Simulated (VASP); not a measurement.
# HgSe (F-43m) in VASP: a series of runs

One crystal, HgSe, is run at these levels: r2SCAN, PBE, LDA; tasks: single point.

Program: VASP 6.6.1. These are calculated values, not measurements. Logs are shortened: lines on timing, memory, paths and dates and some standing lists are left out, and cuts for length are marked.

## 1. The structure

It takes space group F-43m (No. 216, cubic). Conventional cell: a = 6.072 Å, b = 6.072 Å, c = 6.072 Å, α = 90.00°, β = 90.00°, γ = 90.00°. Hg (site symmetry -43m) has 4 Se at 2.63 Å as nearest neighbours. Se (site symmetry -43m) is surrounded by 4 Hg at 2.63 Å.

## 2. Single point, r2SCAN

Input file POSCAR:

```
HgSe
1.0
    0.0000000000      3.0360000000      3.0360000000
    3.0360000000      0.0000000000      3.0360000000
    3.0360000000      3.0360000000      0.0000000000
Hg Se
1 1
Direct
    0.0000000000      0.0000000000      0.0000000000
    0.7500000000      0.7500000000      0.7500000000
```

Input file INCAR.step1:

```
SYSTEM = HgSe
PREC = Accurate
ENCUT = 520
ISMEAR = -1
SIGMA = 0.01
LREAL = .FALSE.
LASPH = .TRUE.
NELM = 100
NBANDS = 16
GGA = PE
ALGO = Normal
EDIFF = 1E-4
LWAVE = .TRUE.
LCHARG = .FALSE.
```

Input file INCAR.step2:

```
SYSTEM = HgSe
PREC = Accurate
ENCUT = 520
EDIFF = 1E-7
ISMEAR = -1
SIGMA = 0.01
LREAL = .FALSE.
LASPH = .TRUE.
NELM = 100
ALGO = Normal
ISIF = 2
LWAVE = .FALSE.
LCHARG = .TRUE.
METAGGA = R2SCAN
LMIXTAU = .TRUE.
LELF = .TRUE.
LVHAR = .TRUE.
NBANDS = 16
ISTART = 1
```

Input file KPOINTS:

```
Automatic mesh
0
G
  8 8 8
  0 0 0
```

Potentials or basis: VASP PAW PBE potentials, release 64 (Hg, Se).

Run with:

```bash
$ cat potpaw_PBE.64/Hg/POTCAR potpaw_PBE.64/Se/POTCAR > POTCAR
$ cp INCAR.step1 INCAR
$ mpirun -np 1 vasp_std > vasp.out
$ cp INCAR.step2 INCAR
$ mpirun -np 1 vasp_std > vasp.out
```

OUTCAR:

```text
SYSTEM = HgSe
   PREC = Accurate
   ENCUT = 520
   EDIFF = 1E-7
   ISMEAR = -1
   LREAL = .FALSE.
   LASPH = .TRUE.
   NELM = 100
   ISIF = 2
   METAGGA = R2SCAN
   ISTART = 1

 ion  position               nearest neighbor table
   1  0.000  0.000  0.000-   2 2.63   2 2.63   2 2.63   2 2.63
   2  0.750  0.750  0.750-   1 2.63   1 2.63   1 2.63   1 2.63

  LATTYP: Found a face centered cubic cell.
 ALAT       =     6.0720000000

  Lattice vectors:

 A1 = (   0.0000000000,   3.0360000000,   3.0360000000)
 A2 = (   3.0360000000,   0.0000000000,   3.0360000000)
 A3 = (   3.0360000000,   3.0360000000,   0.0000000000)

Analysis of symmetry for initial positions (statically):
=====================================================================
 Subroutine PRICEL returns:
 Original cell was already a primitive cell.

 Routine SETGRP: Setting up the symmetry group for a
 face centered cubic supercell.

 Subroutine GETGRP returns: Found 24 space group operations
 (whereof 24 operations were pure point group operations)
 out of a pool of 48 trial point group operations.

The static configuration has the point symmetry T_d .

Analysis of symmetry for dynamics (positions and initial velocities):
=====================================================================
 Subroutine PRICEL returns:
 Original cell was already a primitive cell.

 Routine SETGRP: Setting up the symmetry group for a
 face centered cubic supercell.

 Subroutine GETGRP returns: Found 24 space group operations
 (whereof 24 operations were pure point group operations)
 out of a pool of 48 trial point group operations.

The dynamic configuration has the point symmetry T_d .

 Subroutine INISYM returns: Found 24 space group operations
 (whereof 24 operations are pure point group operations),
 and found     1 'primitive' translations

----------------------------------------------------------------------------------------

                                     Primitive cell

  volume of cell :      55.9674

  direct lattice vectors                    reciprocal lattice vectors
     0.000000000  3.036000000  3.036000000    -0.164690382  0.164690382  0.164690382
     3.036000000  0.000000000  3.036000000     0.164690382 -0.164690382  0.164690382
     3.036000000  3.036000000  0.000000000     0.164690382  0.164690382 -0.164690382

  length of vectors
     4.293552375  4.293552375  4.293552375     0.285252109  0.285252109  0.285252109

  position of ions in fractional coordinates (direct lattice)
     0.000000000  0.000000000  0.000000000
     0.750000000  0.750000000  0.750000000

  ion indices of the primitive-cell ions
   primitive index   ion index
                 1           1
                 2           2

----------------------------------------------------------------------------------------

 KPOINTS: Automatic mesh

Automatic generation of k-mesh.
 Grid dimensions read from file:
 generate k-points for:    8    8    8

 Generating k-lattice:

  Cartesian coordinates                     Fractional coordinates (reciprocal lattice)
    -0.020586298  0.020586298  0.020586298     0.125000000  0.000000000  0.000000000
     0.020586298 -0.020586298  0.020586298     0.000000000  0.125000000  0.000000000
     0.020586298  0.020586298 -0.020586298     0.000000000  0.000000000  0.125000000

  Length of vectors
     0.035656514  0.035656514  0.035656514

  Shift w.r.t. Gamma in fractional coordinates (k-lattice)
     0.000000000  0.000000000  0.000000000

 Subroutine IBZKPT returns following result:
 ===========================================

 Found     29 irreducible k-points:

 Following reciprocal coordinates:
            Coordinates               Weight
  0.000000  0.000000  0.000000      1.000000
  0.125000  0.000000  0.000000      8.000000
  0.250000  0.000000  0.000000      8.000000
  0.375000  0.000000  0.000000      8.000000
  0.500000  0.000000  0.000000      4.000000
  0.125000  0.125000  0.000000      6.000000
[... 16 lines left out ...]
  0.500000  0.250000  0.125000     48.000000
 -0.375000  0.250000  0.125000     24.000000
 [... further k-points ...]
   k-points           NKPTS =     29   k-points in BZ     NKDIM =     29   number of bands    NBANDS=     16
   number of dos      NEDOS =    301   number of ions     NIONS =      2
   total plane-waves  NPLWV =  32768
   dimension x,y,z NGX =    32 NGY =   32 NGZ =   32
   dimension x,y,z NGXF=    64 NGYF=   64 NGZF=   64
   ions per type =               1   1
   NGX,Y,Z   is equivalent  to a cutoff of  12.39, 12.39, 12.39 a.u.
   NGXF,Y,Z  is equivalent  to a cutoff of  24.78, 24.78, 24.78 a.u.
 SYSTEM =  HgSe
   PREC   = accura    normal or accurate (medium, high low for compatibility)
   ISTART =      1    job   : 0-new  1-cont  2-samecut
   ICHARG =      0    charge: 1-file 2-atom 10-const
   ISPIN  =      1    spin polarized calculation?
   LNONCOLLINEAR =      F non collinear calculations
   LSORBIT =      F    spin-orbit coupling
   LASPH  =      T    aspherical Exc in radial PAW
   ENCUT  =  520.0 eV  38.22 Ry    6.18 a.u.   7.98  7.98  7.98*2*pi/ulx,y,z
   NELM   =    100;   NELMIN=  2; NELMDL=  0     # of ELM steps
   EDIFF  = 0.1E-06   stopping-criterion for ELM
   LREAL  =      F    real-space projection
   EDIFFG = 0.1E-05   stopping-criterion for IOM
   NSW    =      0    number of steps for IOM
   IBRION =     -1    ionic relax: 0-MD 1-quasi-New 2-CG
   NFREE  =      0    steps in history (QN), initial steepest desc. (CG)
   ISIF   =      2    stress and relaxation
   ISYM   =      2    0-nonsym 1-usesym 2-fastsym
   POTIM  = 0.5000    time-step for ionic-motion
   TEBEG  =    0.0;   TEEND  =   0.0 temperature during run
   PSTRESS=    0.0 pullay stress
   NELECT =      18.0000    total number of electrons
   NUPDOWN=      -1.0000    fix difference up-down
   EMIN   =  10.00;   EMAX   =-10.00  energy-range for DOS
   EFERMI =   0.00;   METHOD = LEGACY
   ISMEAR =    -1;   SIGMA  =   0.01  broadening in eV -4-tet -1-fermi 0-gaus
   EFERMI_NEDOS =   21; number of points for ismear=-14 and -15
   IALGO  =     38    algorithm
   IMIX   =      4    mixing-type and parameters
     AMIX     =   0.40;   BMIX     =  1.00
     AMIX_MAG =   1.60;   BMIX_MAG =  1.00
  volume/ion in A,a.u.               =      27.98       188.84
  Fermi-wavevector in a.u.,A,eV,Ry     =   1.121641  2.119594 17.117200  1.258079
  Thomas-Fermi vector in A             =   2.258296
   LORBIT       =      0    0 simple, 1 ext, 2 COOP (PROOUT), +10 PAW based schemes
   METAGGA = R2SCAN    functional components
   LHFCALC =     F    Hartree Fock is set to
   AEXX    =    0.0000 exact exchange contribution
   IVDW    =     0    specifies the selected vdW correction
   LEPSILON=     F    determine dielectric tensor
   LRPA    =     F    only Hartree local field effects (RPA)
 non-spin polarized calculation
  energy-cutoff  :      520.00
  volume of cell :       55.97
 maximum number of plane-waves:      1540
   NGX = 15   NGY = 15   NGZ = 15

 number of electron      18.0000004 magnetization

 Free energy of the ion-electron system (eV)
  ---------------------------------------------------
  ext. energy  EPLUGINS =         0.00000000
  ---------------------------------------------------
  free energy    TOTEN  =       -64.11399770 eV

  energy without entropy =      -64.11392311  energy(sigma->0) =      -64.11396041

 E-fermi :   1.5210     XC(G=0):  -9.6767

 val. band max:        1.5140460041   @ k =   0.0000   0.0000   0.0000
 cond. band min:       2.3306377801   @ k =   0.1250   0.0000   0.0000
 fundamental gap:      0.8165917760
 Fermi energy:         1.5209769064

 k-point     1 :       0.0000    0.0000    0.0000
  band No.  band energies     occupation
      1     -12.4809      2.00000
      2      -5.9422      2.00000
      3      -5.9422      2.00000
      4      -5.9422      2.00000
      5      -5.1360      2.00000
      6      -5.1360      2.00000
[... 8 lines left out ...]
     15      13.4144      0.00000
     16      13.4144      0.00000

 k-point     2 :       0.1250    0.0000    0.0000
  band No.  band energies     occupation
      1     -12.4115      2.00000
      2      -5.9097      2.00000
      3      -5.9097      2.00000
      4      -5.9088      2.00000
      5      -5.1383      2.00000
      6      -5.1383      2.00000
[... 8 lines left out ...]
     15      12.4948      0.00000
     16      12.4948      0.00000

 k-point     3 :       0.2500    0.0000    0.0000
  band No.  band energies     occupation
      1     -12.2387      2.00000
      2      -5.8370      2.00000
      3      -5.8370      2.00000
      4      -5.7507      2.00000
      5      -5.1326      2.00000
      6      -5.1326      2.00000
[... 8 lines left out ...]
     15      12.1922      0.00000
     16      12.1922      0.00000

 k-point     4 :       0.3750    0.0000    0.0000
  band No.  band energies     occupation
      1     -12.0586      2.00000
      2      -5.7767      2.00000
      3      -5.7767      2.00000
      4      -5.3426      2.00000
      5      -5.1059      2.00000
      6      -5.1059      2.00000
[... 8 lines left out ...]
     15      12.9760      0.00000
     16      12.9760      0.00000
[... 324 lines left out ...]
 k-point    22 :       0.3750    0.2500    0.1250
  band No.  band energies     occupation
      1     -12.1072      2.00000
      2      -5.8112      2.00000
      3      -5.7191      2.00000
      4      -5.6382      2.00000
      5      -5.1651      2.00000
      6      -5.0758      2.00000
[... 8 lines left out ...]
     15      13.5271      0.00000
     16      14.2109      0.00000

 k-point    23 :       0.5000    0.2500    0.1250
  band No.  band energies     occupation
      1     -11.9609      2.00000
      2      -5.7204      2.00000
      3      -5.6672      2.00000
      4      -5.3626      2.00000
      5      -5.1008      2.00000
      6      -5.0080      2.00000
[... 8 lines left out ...]
     15      13.7935      0.00000
     16      14.3203      0.00000

 k-point    24 :      -0.3750    0.2500    0.1250
  band No.  band energies     occupation
      1     -11.8992      2.00000
      2      -5.6990      2.00000
      3      -5.6419      2.00000
      4      -5.1913      2.00000
      5      -5.1163      2.00000
      6      -4.7248      2.00000
[... 8 lines left out ...]
     15      13.4852      0.00000
     16      14.4102      0.00000

 [... further k-points ...]

------------------------ aborting loop because EDIFF is reached ----------------------------------------

  FORCE on cell =-STRESS in cart. coord.  units (eV):
  Direction    XX          YY          ZZ          XY          YZ          ZX
  --------------------------------------------------------------------------------------
  -------------------------------------------------------------------------------------
  Total        1.1896750      1.1896750      1.1896750      0.0000000      0.0000000      0.0000000
  in kB       34.0567840     34.0567840     34.0567840      0.0000000      0.0000000      0.0000000
  external PRESSURE =      34.0567840 kB  Pullay stress =       0.0000000 kB

 VOLUME and BASIS-vectors are now :
 -----------------------------------------------------------------------------
  energy-cutoff  :      520.00
  volume of cell :       55.97
      direct lattice vectors                 reciprocal lattice vectors
     0.000000000  3.036000000  3.036000000    -0.164690382  0.164690382  0.164690382
     3.036000000  0.000000000  3.036000000     0.164690382 -0.164690382  0.164690382
     3.036000000  3.036000000  0.000000000     0.164690382  0.164690382 -0.164690382

 POSITION                                       TOTAL-FORCE (eV/Angst)
 -----------------------------------------------------------------------------------
      0.00000      0.00000      0.00000         0.000000      0.000000      0.000000
      4.55400      4.55400      4.55400        -0.000000     -0.000000     -0.000000
 -----------------------------------------------------------------------------------
    total drift:                                0.000001      0.000001      0.000001

  FREE ENERGIE OF THE ION-ELECTRON SYSTEM (eV)
  ---------------------------------------------------
  free  energy   TOTEN  =       -64.1139977035 eV

  energy  without entropy=      -64.1139231116  energy(sigma->0) =      -64.11396041
```

Run time: 59 s. Hardware: 1 thread of Intel Xeon Platinum 8488C (Sapphire Rapids), shared host; peak memory 0.2 GiB.

Results:

```
Free energy            : -64.1140 eV
Pressure               : 3.4 GPa
Band gap on the k mesh : none (metal or under the smearing width)
```

Caveat: the PAW data sets were made with another functional, which shifts forces and pressure a little.

## 3. Single point, PBE, non-collinear spin, zero start, spin-orbit coupling

Input file INCAR:

```
SYSTEM = HgSe
  PREC = Accurate
  ENCUT = 520
  EDIFF = 1E-7
  ISMEAR = -1
  SIGMA = 0.01
  LREAL = .FALSE.
  LASPH = .TRUE.
  NELM = 150
  ALGO = Fast
  ISIF = 2
  LWAVE = .FALSE.
  LCHARG = .TRUE.
  MAGMOM = 0 0 0 0 0 0
  LORBIT = 11
  LSORBIT = .TRUE.
  GGA_COMPAT = .FALSE.
  LORBMOM = .TRUE.
  GGA = PE
  LVHAR = .TRUE.
  NBANDS = 30
```

Input file KPOINTS:

```
regular mesh
0
G
  8 8 8
  0 0 0
```

POSCAR is that of step 2.

Potentials or basis: VASP PAW PBE potentials, release 64 (Hg, Se).

Run with:

```bash
$ cat potpaw_PBE.64/Hg/POTCAR potpaw_PBE.64/Se/POTCAR > POTCAR
$ mpirun -np 1 vasp_ncl > vasp.out
```

Run time: 2.1 min. Hardware: 1 thread of Intel Xeon Platinum 8488C (Sapphire Rapids), shared host; peak memory 0.37 GiB.

Results (log left out):

```
Free energy                                           : -4.3120 eV
Pressure                                              : 4.8 GPa
Net moment                                            : 0.00 μB per cell
Valence electrons inside the program's atomic spheres : Hg 10.53; Se 3.81
```

Moments on the atoms (μB; x, y, z):
```
Hg  0.00 0.00 0.00
Se  0.00 0.00 0.00
```

## 4. Single point, LDA

Input file INCAR:

```
PREC = Accurate
ENCUT = 520
EDIFF = 1E-7
ISMEAR = -1
SIGMA = 0.01
LREAL = False
LASPH = True
NELM = 100
ALGO = Normal
ISIF = 2
LWAVE = False
LCHARG = True
GGA = CA
LELF = True
LVHAR = True
NBANDS = 16
```

Input file KPOINTS:

```
regular mesh
0
Gamma
  8 8 8
```

POSCAR is that of step 3.

Potentials or basis: VASP PAW LDA potentials, release 64 (Hg, Se).

Run with:

```bash
$ cat potpaw_LDA.64/Hg/POTCAR potpaw_LDA.64/Se/POTCAR > POTCAR
$ mpirun -np 1 vasp_std > vasp.out
```

Wall time 17 s (1 thread of Intel Xeon Platinum 8488C (Sapphire Rapids), shared host); peak memory 0.16 GiB.

The run converged. Its results:

```
Free energy            : -5.4924 eV
Pressure               : 0.2 GPa
Band gap on the k mesh : none (metal or under the smearing width)
```

Levels at points of the mesh, in eV from the Fermi level:
| k point | band 5 | band 6 | band 7 | band 8 | band 9 | band 10 | band 11 | band 12 | band 13 | band 14 |
| --- | --- | --- | --- | --- | --- | --- | --- | --- | --- | --- |
| (0.00, 0.00, 0.00) | -6.49 | -6.49 | -1.11 | -0.01 | -0.01 | -0.01 | 5.37 | 5.37 | 5.37 | 8.24 |
| (0.50, 0.00, 0.00) | -6.44 | -6.16 | -5.63 | -1.00 | -1.00 | 0.97 | 6.14 | 6.14 | 6.80 | 8.98 |
| (0.50, 0.50, 0.00) | -6.37 | -6.12 | -5.18 | -2.36 | -2.36 | 2.69 | 2.78 | 8.25 | 9.72 | 9.72 |

## 5. Overview

```tsv
level	potentials or basis	spin	gap on the mesh (eV)	pressure (GPa)
r2SCAN	VASP PAW PBE potentials, release 64 (Hg, Se)	off	none	3.4
PBE	VASP PAW PBE potentials, release 64 (Hg, Se)	non-collinear, zero start, SOC	-	4.8
LDA	VASP PAW LDA potentials, release 64 (Hg, Se)	off	none	0.2
```

Alike in all rows: task single point; cell as given; k mesh 8 × 8 × 8; cutoff (eV) 520; smearing fermi-dirac 0.01 eV.

Caveats: the PAW data sets were made with another functional, which shifts forces and pressure a little (some runs).

Total energies depend on the potentials used, so only differences within one code and one set of settings carry meaning.
